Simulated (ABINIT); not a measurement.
The system is MnIr.

```
Ir Mn
1.0
     2.72590    0.00000    0.00000
     0.00000    2.72590    0.00000
     0.00000    0.00000    3.64300
Ir Mn
1 1
Direct
  0.00000 0.00000 0.00000
  0.50000 0.50000 0.50000
```

| Item | Value |
| --- | --- |
| Program | ABINIT 10.8.3 (patched build) |
| Task | single point |
| Functional | PBEsol |
| Potentials or basis | JTH PAW PBE v2.0 |
| Cutoff | 707 eV |
| k mesh | 10 × 10 × 7 |
| Occupations | fermi-dirac, width 0.05 eV |
| Spin | collinear spin, ferromagnetic start |
| Starting moments | [0.6, 4.0] μB |

On this cell: pressure -19.4 GPa; largest force under 0.003 eV/Å; net moment 1.56 μB per cell; site moments Ir -0.15; Mn +1.66 μB; band gap on the k mesh none (metal or under the smearing width).

The same run follows on a disturbed copy (atoms moved at random, drawn with an rms of 0.05 Å):

```
Ir Mn
1.0
     2.72590    0.00000    0.00000
     0.00000    2.72590    0.00000
     0.00000    0.00000    3.64300
Ir Mn
1 1
Direct
  0.98584 0.01354 0.99862
  0.50035 0.51040 0.50239
```

Task: What does the disturbed cell give?

Result: The energy (extrapolated to zero smearing) moves by +2.0 meV/atom; pressure -19.4 GPa; largest force 0.185 eV/Å; net moment 1.55 μB per cell; site moments Ir -0.15; Mn +1.65 μB; band gap on the k mesh none (metal or under the smearing width).

Forces in eV/Å, atoms in the order of the input:
```
Ir   0.158 -0.035  0.091
Mn  -0.158  0.035 -0.091
```

Stress tensor (GPa, compression positive):
```
-21.98  -0.03   0.12
 -0.03 -22.09  -0.03
  0.12  -0.03 -14.04
```

Caveats: small starting moments can end in a higher magnetic state in this program; so large a pressure means that the cell lies far from this level's equilibrium, or that cutoff or potentials fall short (some runs); the potentials were made for another functional, which shifts forces and pressure (some runs); the PAW data sets were made with another functional, which shifts forces and pressure a little (some runs).

Cost: of two timed runs behind this (PBEsol single point; inputs of 2 atoms), the shorter needed 3.5 min of wall time and the longer 14 min, on one thread of Arm Neoverse V1. Launch command: `abinit run.abi > log 2>&1`. The hosts were shared, so the times are rough.
